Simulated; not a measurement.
Bulk crystal (BN) after relaxation:

```cif
data_structure
_symmetry_space_group_name_H-M 'P 1'
_symmetry_Int_Tables_number 1
_cell_length_a 2.5043
_cell_length_b 2.5043
_cell_length_c 7.0191
_cell_angle_alpha 90.000
_cell_angle_beta 90.000
_cell_angle_gamma 120.000
_cell_volume 38.12
loop_
_atom_site_label
_atom_site_type_symbol
_atom_site_fract_x
_atom_site_fract_y
_atom_site_fract_z
_atom_site_occupancy
B1 B 0.33333 0.66667 0.25000 1
B2 B 0.66667 0.33333 0.75000 1
N1 N 0.33333 0.66667 0.75000 1
N2 N 0.66667 0.33333 0.25000 1
```

Miller indices refer to the conventional cell of P6_3/mmc (No. 194), a = 2.504 Å, b = 2.504 Å, c = 7.019 Å, α = 90.00°, β = 90.00°, γ = 120.00°. The bulk's gap is 4.27 eV.

The (101) slab of 24 planes, 12.1 Å thick with 15 Å of vacuum as cut; outer planes N (top) and N (bottom).

The calculation used an electronic-structure code, DFT PBEsol, scalar-relativistic, plane waves, PAW. Cutoff 420 eV; k points 11×4×1 on the computed 24-atom cell (Γ-centred); Gaussian smearing, width 0.05 eV; no spin polarisation. A dipole correction removes the field between periodic images along c.

The slab's middle planes relax by over 3 % too, so it holds no bulk-like region. On relaxing, some neighbouring planes pass each other, so their spacing turns negative.

Results for the relaxed slab:

```json
{
  "Surface energy (mean of both faces)": "1.36 J/m²",
  "Gap of the slab on the mesh": "4.20 eV"
}
```

Relaxation lowers the energy by 4.514 J/m² a face; the largest move is 1.886 Å.

```
plane (bottom to top) atoms spacing to next, bulk (Å) relaxed (Å) change (%)
                    1      N                      0.691        0.159       -77.0
                    2      B                      0.345        0.741      +114.5
                    3      B                      0.691        0.582       -15.7
                    4      N                      0.345       -0.615      -278.0
                    5      N                      0.691        0.670        -3.0
                    6      B                      0.345        1.375      +298.2
                    7      B                      0.691        0.727        +5.2
                    8      N                      0.345       -0.694      -300.9
                    9      N                      0.691        0.726        +5.0
                   10      B                      0.345        1.412      +308.8
                   11      B                      0.691        0.724        +4.9
                   12      N                      0.345       -0.692      -300.3
                   13      N                      0.691        0.724        +4.9
                   14      B                      0.345        1.412      +308.8
                   15      B                      0.691        0.726        +5.0
                   16      N                      0.345       -0.694      -300.9
                   17      N                      0.691        0.727        +5.2
                   18      B                      0.345        1.375      +298.2
                   19      B                      0.691        0.670        -3.0
                   20      N                      0.345       -0.615      -278.0
                   21      N                      0.691        0.582       -15.7
                   22      B                      0.345        0.741      +114.5
                   23      B                      0.691        0.159       -77.0
                   24      N
```

The gap is read on a mesh, which can miss the band edges, so it can be too wide. Spin polarisation was left out, and a magnetic state may lie lower.

Wall time of the runs, where recorded: PBEsol cell relaxation (4 atoms), 11 s on 4 threads; PBEsol single point (2 runs, 4 to 24 atoms), 12 to 74 s each on 1 to 2 threads; PBEsol relaxation (24 atoms), 15 min on 2 threads. They ran on various Arm Neoverse and Intel Xeon processors. Launch command of the longest: `dft run input.yaml --threads 2 --pin off --max-ram 5120MiB --backend cpu --events-out ev --progress --plain --runs-dir out`. This isn't a like-for-like benchmark. The hosts were shared with other jobs. The program was a development build.
